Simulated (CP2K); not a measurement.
**AlNi3 under changes of volume**

One of the cells (10.932 Å³/atom); the others are scaled copies at fixed shape and fractional positions:

```
Ni Al
1.0
     3.52305    0.00000    0.00000
     0.00000    3.52305    0.00000
     0.00000    0.00000    3.52305
Ni Al
3 1
Direct
  0.50000 0.50000 0.00000
  0.50000 0.00000 0.50000
  0.00000 0.50000 0.50000
  0.00000 0.00000 0.00000
```

The cell is a database's computed one.

- Program: CP2K 2026.2
- Functional: PBEsol
- Potentials or basis: GTH_POTENTIALS Ni GTH-PBE-q18; POTENTIAL_UZH Al GTH-PBE-q3; TZVP-MOLOPT-SR-GTH, TZVP-MOLOPT-PBE-GTH basis
- Density cutoff: 8163 eV
- k mesh: 8 × 8 × 8
- Occupations: fermi-dirac, width 0.0259 eV
- Spin: collinear spin, ferromagnetic start
- Starting moments: [1.0, 1.0, 1.0, 0.0] μB

```tsv
volume (Å³/atom)	energy over the lowest point (meV/atom)	pressure (GPa)	moment (μB per cell)
10.276	29.90	14.9	0.76
10.495	13.23	9.6	0.78
10.713	3.51	4.8	0.79
10.932	0.00	0.5	0.80
11.151	2.05	-3.4	0.81
11.369	?	?	?
11.588	20.54	-9.9	0.81
```

Q: What does the run at 11.369 Å³/atom give?

A: Energy over the lowest point 9.08 meV/atom; pressure -6.8 GPa; moment 0.81 μB per cell.

Worked out: A Birch-Murnaghan fit of order 3 (a polynomial in V^(-2/3)) to the other rows has its minimum at 10.96 Å³/atom with B0 = V·E''(V) = 201 GPa and B' = 4.5. It gives 9.05 meV/atom at 11.369 Å³/atom, against the run's 9.08, and -dE/dV = -6.8 GPa, against -6.8. A parabola through the other rows of the moment, of slope 0.00525 μB per Å³/atom there, gives 0.81 μB, against the run's 0.81.

Energies are extrapolated to zero smearing.

Caveats: the potentials were made for another functional, which shifts forces and pressure; the basis of atomic orbitals isn't converged, which shifts pressures, moduli and gaps.

Time and hardware: 7 timed runs behind this (PBEsol single point; inputs of 4 atoms) needed 2.2 to 4.7 min of wall time each (median 3 min), on 2 MPI ranks of Intel Xeon Platinum 8488C (Sapphire Rapids). Launch command: `OMP_NUM_THREADS=1 mpirun -n 2 cp2k.psmp -i alni3_eos.inp -o alni3_eos.out`. The hosts were shared, so the times are rough.
